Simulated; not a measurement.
What is wrong with this input? (SiO$_{2}$)

Someone meant to compute SiO$_{2}$ with PBE, plane waves and PAW and wrote this input.

```yaml
crystal:
  lattice:
    - [3.9755720963, 2.29529762, 2.6165425814]
    - [-3.9755720963, 2.29529762, 2.6165425814]
    - [0.0, -4.59059524, 2.6165425814]
  atoms:
    - { symbol: Si, position: [0.71567092, 0.28432908, 0.5] }
    - { symbol: Si, position: [0.5, 0.71567092, 0.28432908] }
    - { symbol: Si, position: [0.28432908, 0.5, 0.71567092] }
    - { symbol: O, position: [0.30948823, 0.69051177, 0.5], spin: 2.0 }
    - { symbol: O, position: [0.5, 0.30948823, 0.69051177] }
    - { symbol: O, position: [0.69051177, 0.5, 0.30948823] }
    - { symbol: O, position: [0.0, 0.333518335, 0.666481665] }
    - { symbol: O, position: [0.666481665, 0.0, 0.333518335] }
    - { symbol: O, position: [0.333518335, 0.666481665, 0.0] }
basis:
  ecutwfc: 420
kpoints:
  mp_grid: { grid: [6, 6, 6] }
hamiltonian:
  xc: pbe
scf:
  occupations: { method: gaussian, width: 0.02 }
output:
  forces: true
  stress: true
  eigenvalues: true
  populations: true
magnetization:
  spin_polarized: false
```

Command:

```bash
dft run input.yaml --threads 2 --pin off --max-ram 5120MiB --backend cpu --events-out ev --progress --plain --runs-dir out
```

The program printed:

```text
Error: inconsistent input (magnetization.spin_polarized): false but per-atom `spin:`, `per_species`, `initial_magnetization`, `magnetic_field`, or `spin_locking` is set
```

**Question.** What is the cause?
A. Starting moments without spin polarisation
B. Too few SCF iterations allowed
C. Lattice vectors in bohr read as angstrom
D. A Hubbard U on a species that isn't in the cell
E. A smearing wider than the gap allows

**Answer.** A. Moments need two spin channels. The cure is the moments removed, as this run is meant to be without spin (a magnetic crystal would need spin polarisation switched on instead).

The change to the input:

```diff
 crystal:
   atoms:
-    - { symbol: O, position: [0.30948823, 0.69051177, 0.5], spin: 2.0 }
+    - { symbol: O, position: [0.30948823, 0.69051177, 0.5] }
-magnetization:
-  spin_polarized: false
```

With the mended input the run converges and gives a pressure of 4.06 GPa, a largest force of 0.421 eV/Å, a gap on the mesh of 5.72 eV.

Time of the mended run: 4.5 s on 2 threads of Intel(R) Xeon(R) 6975P-C (Granite Rapids), on a shared host, peak memory 0.46 GiB.

This form isn't the usual stable structure of the compound.